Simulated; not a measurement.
HfS3:

```
Hf S
1.0
     5.13401    0.00000    0.00000
     0.00000    3.59888    0.00000
    -1.20588    0.00000    9.08945
Hf S
2 6
Cartesian
  3.2474 0.8997 3.1690
  0.6807 2.6992 5.9205
  2.2129 2.6992 1.6184
  1.7153 0.8997 7.4711
  3.2481 2.6992 5.0165
  0.6800 0.8997 4.0730
  -0.3530 0.8997 7.4699
  4.2811 2.6992 1.6196
```

The cell is a database's computed one.

Base run:

```yaml
Program: an electronic-structure code
Functional: LDA
Potentials_or_basis: all-electron LAPW, scalar-relativistic
Cutoff: 259 eV (chosen from the basis error)
Basis_error_allowed: 0.002 eV/atom
k_mesh: 5 × 7 × 3
Occupations: fermi-dirac, width 0.05 eV
Spin: no spin polarisation
```

Its results: band gap on the k mesh 0.94 eV, indirect (least direct gap 0.98 eV); pressure -3.9 GPa; largest force 0.291 eV/Å.

The run is repeated on the same cell with these changes: functional from LDA to PBEsol. What comes out?

Band gap on the k mesh 1.00 eV, indirect (least direct gap 1.04 eV); pressure -1.5 GPa; largest force 0.340 eV/Å.

PBEsol binds less tightly than LDA, so the same cell stands under more pressure.

Caveats: spin-orbit coupling is left out, which moves the levels of the heavy elements; this functional lacks dispersion, which binds the layers, so the pressure and a relaxed spacing across them are unreliable (some runs).

Wall time of the runs with 8 atoms in the input: LDA band structure, 64 s; PBEsol band structure, 67 s. They ran on 4 threads of AMD EPYC 7R43 (Zen 3). Launch command: `dft run input.yaml --threads 4 --pin off --max-ram 12288MiB --backend cpu --events-out ev --progress --plain --runs-dir out`. Each time covers all that its run computed. The hosts were shared with other jobs. The program was a development build.
